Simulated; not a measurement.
**Two states of Gd2Cl3**

```xyz
10
Lattice="7.5237 1.9240 0.0000 7.5237 -1.9240 0.0000 4.6634 0.0000 -8.9051" Properties=species:S:1:pos:R:3 pbc="T T T"
Cl   12.1943    0.0000   -4.3488
Cl    7.5164    0.0000   -4.5563
Cl   12.1233    0.0000   -1.0468
Cl    7.5874    0.0000   -7.8583
Gd   10.5881    0.0000   -8.4428
Gd    9.1226    0.0000   -0.4624
Cl   17.7091    0.0000   -6.5096
Cl    2.0016    0.0000   -2.3956
Gd    5.3566    0.0000   -6.2952
Gd   14.3541    0.0000   -2.6099
```

Single point with PBE. Cutoff 420 eV, PAW datasets, 5×5×2 (shifted by 0, 0, 0.5 steps) k mesh, fermi-dirac filling (width 0.0567 eV).

State A: Gd5 up, Gd6 up, Gd9 up, Gd10 up (collinear spin). State B: Gd5 up, Gd6 down, Gd9 up, Gd10 down (collinear spin).

**Question.** Compare the two self-consistent states.

**Answer.** State B is lower by 3.7 meV an atom at zero smearing; in free energy at this smearing B lies -3.1 meV an atom from A. So small a gap isn't resolved on this mesh where a state is a metal.

```json
{"state": "A", "free energy (meV/atom)": "3.1", "largest moment in a small sphere (μB)": "6.86", "net moment (μB/cell)": "28.00", "gap on mesh (eV)": "0.16", "pressure (GPa)": "3.7", "largest force (eV/Å)": "0.22"}
{"state": "B", "free energy (meV/atom)": "0.0", "largest moment in a small sphere (μB)": "6.94", "net moment (μB/cell)": "0.00", "gap on mesh (eV)": "0.28", "pressure (GPa)": "3.6", "largest force (eV/Å)": "0.23"}
```

Origin: a database entry at a rescaled volume. Caveats: semilocal functionals often miss the gap of such magnets; the k mesh is coarse if the cell is a metal; the gap is not wide against the smearing; f shells without a U or exact exchange are poorly placed.

Cost: of two timed runs behind this (inputs of 10 atoms), the shorter needed 53 s of wall time and the longer 2 min, on 2 threads (processor not recorded). The program was a development build.
